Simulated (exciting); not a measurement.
# HgSe (F-43m) in exciting: notebook, part 3 of 3

exciting sodium. Earlier steps stand in the parts before.

### 4 Optical spectrum, SOGGA exchange with PBE correlation

The input, run_exciting.py:

```python
import subprocess
import xml.etree.ElementTree as ET
from ase.io import read
from ase.units import Bohr

atoms = read("HgSe.cif")
rmt = {'Hg': 1.95, 'Se': 1.7}  # bohr
tasks = """
<groundstate do="fromscratch" ngridk="4 4 4" rgkmax="8" gmaxvr="14" lmaxapw="10" lmaxmat="10" lmaxvr="8" stype="Methfessel-Paxton 2" swidth="0.00183747" nempty="28" ValenceRelativity="iora*" epsengy="1e-05" epspot="1e-05" maxscl="60" outputlevel="normal" vkloff="0.5 0.5 0.5">
  <libxc exchange="XC_GGA_X_SOGGA" correlation="XC_GGA_C_PBE"/>
</groundstate>
<properties>
  <momentummatrix/>
  <dielmat intraband="false" wmax="1" wgrid="200" swidth="0.004" tevout="true">
    <epscomp>1 1</epscomp>
    <epscomp>2 2</epscomp>
    <epscomp>3 3</epscomp>
  </dielmat>
</properties>
"""

root = ET.Element("input")
ET.SubElement(root, "title").text = "HgSe"
structure = ET.SubElement(root, "structure", speciespath="./", tshift="false")
crystal = ET.SubElement(structure, "crystal", scale="1.0")
for vector in atoms.cell / Bohr:
    ET.SubElement(crystal, "basevect").text = " ".join(f"{x:.12f}" for x in vector)
symbols = atoms.get_chemical_symbols()
for element in dict.fromkeys(symbols):
    species = ET.SubElement(structure, "species", speciesfile=element + ".xml", rmt=str(rmt[element]))
    for symbol, position in zip(symbols, atoms.get_scaled_positions(wrap=False)):
        if symbol == element:
            ET.SubElement(species, "atom", coord=" ".join(f"{x:.12f}" for x in position))
root.extend(ET.fromstring("<tasks>" + tasks + "</tasks>"))
ET.indent(root)
ET.ElementTree(root).write("input.xml")
subprocess.run(["exciting_smp"], check=True)
```

The input, HgSe.cif:

```cif
data_HgSe
_cell_length_a 4.29779502
_cell_length_b 4.29779502
_cell_length_c 4.29779502
_cell_angle_alpha 60.00000000
_cell_angle_beta 60.00000000
_cell_angle_gamma 60.00000000
_space_group_name_H-M_alt 'P1'
_space_group_name_Hall 'P 1'
_space_group_IT_number 1
loop_
_space_group_symop_operation_xyz
'x,y,z'
loop_
_atom_site_label
_atom_site_type_symbol
_atom_site_symmetry_multiplicity
_atom_site_Wyckoff_symbol
_atom_site_fract_x
_atom_site_fract_y
_atom_site_fract_z
_atom_site_occupancy
Hg1 Hg 1 a 0.0000000000 0.0000000000 0.0000000000 1
Se1 Se 1 a 0.7500000000 0.7500000000 0.7500000000 1
```

Potentials or basis: all-electron LAPW+lo, shipped species files, valence relativity iora*.

Run with:

```console
$ OMP_NUM_THREADS=1 python run_exciting.py
```

Output:

```text
================================================================================
EXCITING SODIUM started
[... 10 lines left out ...]

 Lattice vectors (cartesian) :
      8.1216555328      0.0000000000      0.0000000000
      4.0608277664      7.0335600122      0.0000000000
      4.0608277664      2.3445200041      6.6313039740

 Reciprocal lattice vectors (cartesian) :
      0.7736335630     -0.4466575458     -0.3158345795
      0.0000000000      0.8933150917     -0.3158345795
      0.0000000000      0.0000000000      0.9475037386

 Unit cell volume                           :     378.8076134371
 Brillouin zone volume                      :       0.6548184478

 Species :    1 (Hg)
     parameters loaded from                 :    Hg.xml
     name                                   :    mercury
     nuclear charge                         :     -80.00000000
     electronic charge                      :      80.00000000
     atomic mass                            :  365653.20120000
     muffin-tin radius                      :       1.95000000
     # of radial points in muffin-tin       :     450

     atomic positions (lattice) :
       1 :   0.00000000  0.00000000  0.00000000

 Species :    2 (Se)
     parameters loaded from                 :    Se.xml
     name                                   :    selenium
     nuclear charge                         :     -34.00000000
     electronic charge                      :      34.00000000
     atomic mass                            :  143935.27480000
     muffin-tin radius                      :       1.70000000
     # of radial points in muffin-tin       :     350

     atomic positions (lattice) :
       1 :   0.75000000  0.75000000  0.75000000

 Total number of atoms per unit cell        :       2

 Spin treatment                             :    spin-unpolarised

 Number of Bravais lattice symmetries       :      48
 Number of crystal symmetries               :      24

 k-point grid                               :       4    4    4
 k-point offset :       0.500000  0.500000  0.500000
 Total number of k-points                   :      20
 k-point set is reduced with crystal symmetries

 R^MT_min * |G+k|_max (rgkmax)              :       8.00000000
 Species with R^MT_min                      :       2 (Se)
 Maximum |G+k| for APW functions            :       4.70588235
 Maximum |G| for potential and density      :      14.00000000

 G-vector grid sizes                        :      40    40    40
 Total number of G-vectors                  :   17477

 Maximum angular momentum used for
     APW functions                          :      10
     computing H and O matrix elements      :      10
     potential and density                  :       8
     inner part of muffin-tin               :       2

 Total nuclear charge                       :    -114.00000000
 Total electronic charge                    :     114.00000000
 Total core charge                          :      80.00000000
 Total valence charge                       :      34.00000000

 Number of empty states                     :      28
 Total number of valence states             :      46

 Maximum Hamiltonian size                   :     702
 Maximum number of plane-waves              :     676
 Total number of local-orbitals             :      26

 Exchange-correlation type                  :     100
     libxc; exchange: Second-order generalized gradient approximation; correlation: Perdew, Burke & Ernzerhof (see libxc for references)

 Smearing scheme                            :    Methfessel-Paxton order 2, Phys. Rev. B 40, 3616 (1989)
 Smearing width                             :       0.00183747

[... 17 lines left out ...]
+ SCF iteration number :    1                                                  +
++++++++++++++++++++++++++++++++++++++++++++++++++++++++++++++++++++++++++++++++
 Total energy                               :    -22070.22998173
 _______________________________________________________________
 Fermi energy                               :         0.21238070
 Kinetic energy                             :     25176.88024904
 Coulomb energy                             :    -46793.48793379
 Exchange energy                            :      -447.03747499
 Correlation energy                         :        -6.58482200
[... 522 lines left out ...]
 Estimated fundamental gap                  :         0.02735721
        valence-band maximum at    1      0.1250  0.1250  0.1250
     conduction-band minimum at   20      0.8750  0.8750  0.8750

 RMS change in effective potential (target) :  0.598565E-08  ( 0.100000E-04)
 Absolute change in total energy   (target) :  0.313646E-05  ( 0.100000E-04)
 Charge distance                   (target) :  0.158177E-08  ( 0.100000E-04)

++++++++++++++++++++++++++++++++++++++++++++++++++++++++++++++++++++++++++++++++
| Convergency criteria checked for the last 2 iterations                       +
| Convergence targets achieved. Performing final SCF iteration                 +
++++++++++++++++++++++++++++++++++++++++++++++++++++++++++++++++++++++++++++++++
 Total energy                               :    -22084.18230668
 _______________________________________________________________
 Fermi energy                               :         0.20590934
 Kinetic energy                             :     25166.80898214
 Coulomb energy                             :    -46797.19431003
 Exchange energy                            :      -447.20881165
 Correlation energy                         :        -6.58816715

 DOS at Fermi energy (states/Ha/cell)       :         0.00000000

 Electron charges :
     core                                   :        80.00000000
     core leakage                           :         0.01382995
     valence                                :        34.00000000
     interstitial                           :         7.64122905
     charge in muffin-tin spheres :
                  atom     1    Hg          :        76.27406507
                  atom     2    Se          :        30.08470589
     total charge in muffin-tins            :       106.35877095
     total charge                           :       114.00000000

 Estimated fundamental gap                  :         0.02735721
        valence-band maximum at   20      0.8750  0.8750  0.8750
     conduction-band minimum at   20      0.8750  0.8750  0.8750

++++++++++++++++++++++++++++++++++++++++++++++++++++++++++++++++++++++++++++++++
[... 9 lines left out ...]
| EXCITING SODIUM stopped                                                      =
================================================================================
```

input.xml:

```text
<input>
  <title>HgSe</title>
  <structure speciespath="./" tshift="false">
    <crystal scale="1.0">
      <basevect>8.121655532786 0.000000000000 0.000000000000</basevect>
      <basevect>4.060827766393 7.033560012179 0.000000000000</basevect>
      <basevect>4.060827766393 2.344520004060 6.631303973992</basevect>
    </crystal>
    <species speciesfile="Hg.xml" rmt="1.95">
      <atom coord="0.000000000000 0.000000000000 0.000000000000" />
    </species>
    <species speciesfile="Se.xml" rmt="1.7">
      <atom coord="0.750000000000 0.750000000000 0.750000000000" />
    </species>
  </structure>
  <groundstate do="fromscratch" ngridk="4 4 4" rgkmax="8" gmaxvr="14" lmaxapw="10" lmaxmat="10" lmaxvr="8" stype="Methfessel-Paxton 2" swidth="0.00183747" nempty="28" ValenceRelativity="iora*" epsengy="1e-05" epspot="1e-05" maxscl="60" outputlevel="normal" vkloff="0.5 0.5 0.5">
    <libxc exchange="XC_GGA_X_SOGGA" correlation="XC_GGA_C_PBE" />
  </groundstate>
  <properties>
    <momentummatrix />
    <dielmat intraband="false" wmax="1" wgrid="200" swidth="0.004" tevout="true">
      <epscomp>1 1</epscomp>
      <epscomp>2 2</epscomp>
      <epscomp>3 3</epscomp>
    </dielmat>
  </properties>
</input>
```

Results:

- All electrons inside the program's atomic spheres: Hg 76.27; Se 30.08 (radii Hg 1.95, Se 1.7 bohr)

Dielectric function (mean over the directions given):
| energy (eV) | real part | imaginary part |
| --- | --- | --- |
| 0.27 | 22.41 | 1.56 |
| 0.68 | 30.08 | 28.46 |
| 1.22 | 5.84 | 2.33 |
| 1.77 | 16.27 | 5.87 |
| 2.18 | 12.06 | 9.41 |
| 2.72 | 2.09 | 3.65 |
| 3.27 | 2.27 | 3.45 |
| 3.67 | 7.41 | 2.76 |
| 4.22 | 0.38 | 9.39 |
| 4.76 | 7.40 | 3.86 |
| 5.17 | 5.88 | 13.32 |
| 5.71 | 1.39 | 5.22 |
| 6.26 | 3.08 | 4.59 |
| 6.80 | -0.17 | 7.37 |
| 7.21 | -1.32 | 9.89 |
| 7.76 | -2.51 | 5.09 |
| 8.30 | -1.30 | 2.67 |
| 8.71 | -1.44 | 3.65 |
| 9.25 | -0.45 | 2.85 |
| 9.80 | -1.58 | 2.62 |
| 10.20 | -1.67 | 1.64 |
| 10.75 | -0.43 | 1.59 |
| 11.29 | -0.11 | 1.01 |
| 11.70 | 0.13 | 1.75 |
| 12.25 | -0.51 | 1.31 |
| 12.79 | -0.07 | 1.21 |
| 13.33 | -0.28 | 1.42 |
| 13.74 | 0.22 | 0.84 |
| 14.29 | -0.07 | 0.72 |
| 14.83 | 0.24 | 0.59 |
| 15.24 | 0.37 | 0.68 |
| 15.78 | 0.21 | 0.91 |
| 16.33 | 0.40 | 0.54 |
| 16.73 | 0.32 | 0.56 |
| 17.28 | 0.71 | 0.56 |
| 17.82 | 0.87 | 0.77 |
| 18.23 | 0.75 | 0.91 |
| 18.78 | 0.23 | 1.01 |
| 19.32 | 0.45 | 0.67 |
| 19.86 | 0.37 | 0.48 |

Caveat: spectra need much finer meshes, so this one isn't converged; independent-particle spectra lack excitons. Spin-orbit coupling is left out, which matters for the levels of Hg.

### 5 For comparison

An earlier run on the cell as given: functional PBE; potentials or basis all-electron LAPW+lo, shipped species files, valence relativity iora*; rgkmax 7.5; k mesh 8 × 8 × 8; occupations fermi-dirac, width 0.05 eV; no spin polarisation.

* Band gap on the k mesh: none (metal or under the smearing width)
* All electrons inside the program's atomic spheres: Hg 77.61; Se 31.21 (radii Hg 2.29, Se 2.0 bohr)

### 6 The runs side by side

| task | level | spin | fixed moment (μB) | k mesh | smearing | outputlevel | reducebf | nempty | epsengy | epspot | rgkmax | other keys | mesh quality | gap on the mesh (eV) |
| --- | --- | --- | --- | --- | --- | --- | --- | --- | --- | --- | --- | --- | --- | --- |
| band structure | AM05 | collinear, ferromagnetic start | 2.0 | 4 × 4 × 4 | fermi-dirac 0.05 eV | normal | 0.5 | 20 | 1e-05 Ha | 1e-05 Ha | 8 | - | coarse | - |
| band structure | PBE | off | - | 7 × 7 × 7 | fermi-dirac 0.05 eV | normal | - | 10 | 1e-07 Ha | 1e-05 Ha | 8 | epsengy = 1e-07; reducek = no | not flagged | none |
| optical spectrum | SOGGA exchange with PBE correlation | off | - | 4 × 4 × 4, shifted | methfessel-paxton-2 0.05 eV | normal | - | 28 | 1e-05 Ha | 1e-05 Ha | 8 | rmt = Hg 1.95, Se 1.7 | not flagged | - |
| single point | PBE | off | - | 8 × 8 × 8 | fermi-dirac 0.05 eV | - | - | 10 | 1e-06 Ha | 1e-06 Ha | 7.5 | - | not flagged | none |

Alike in all rows: potentials or basis all-electron LAPW+lo, shipped species files, valence relativity iora*; cell as given.

Caveats: some runs use coarse meshes; energies at fixed moment are off by some hundredths of an eV in this version, so none is listed (some runs); the moment is held away from its start (some runs); the total moment is fixed, so each spin has its own Fermi level (some runs); spin-orbit coupling is left out, which moves the levels of the heavy elements (some runs); spectra need much finer meshes, so this one isn't converged (some runs); independent-particle spectra lack excitons (some runs); rgkmax is low for these elements, so energy differences scatter by about 1 meV per atom (some runs).

Compare energies only between runs with the same functional and basis.
